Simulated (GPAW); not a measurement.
Cd:

```
CELL_PARAMETERS angstrom
-1.78432 1.78432 1.78432
1.78432 -1.78432 1.78432
1.78432 1.78432 -1.78432
ATOMIC_POSITIONS crystal
Cd 0.00000 0.00000 0.00000
```

This isn't the form of Cd at room conditions, which is hcp.

* Program: GPAW 26.7.0
* Task: relaxation of cell and atoms
* Functional: PBEsol
* Potentials or basis: PAW data sets generated in the run's folder for this functional
* Cutoff: 600 eV
* Basis: pw
* k mesh: 10 × 10 × 10
* Occupations: fermi-dirac, width 0.05 eV
* Spin: no spin polarisation

At the start: pressure -3.2 GPa; volume 22.72 Å³/atom.

How do energy, volume and symmetry change on relaxing?

Over 5 steps the energy falls by 19.8 meV/atom and the volume is 21.05 Å³/atom (-7.4 %); space group Im-3m (No. 229, to 0.05 Å).

The path:
```
step  energy change (eV)  largest force (eV/Å)  pressure (GPa)  volume (Å³)
   1              0.0000                0.0000           -3.25        22.72
   2             -0.0082                0.0000           -2.61        22.28
   3             -0.0189                0.0000            0.97        20.71
   4             -0.0198                0.0000           -0.15        21.11
   5             -0.0198                0.0000           -0.01        21.05
```

Final structure:
```
Cd
1.0
    -1.73940    1.73940    1.73940
     1.73940   -1.73940    1.73940
     1.73940    1.73940   -1.73940
Cd
1
Direct
  0.00000 0.00000 0.00000
```

Caveat: the real-space grid changes only in steps as the cell moves.

Time and hardware: the PBEsol cell relaxation behind this took 38 s (wall time) on one thread of Arm Neoverse V2. The host was shared with other jobs.
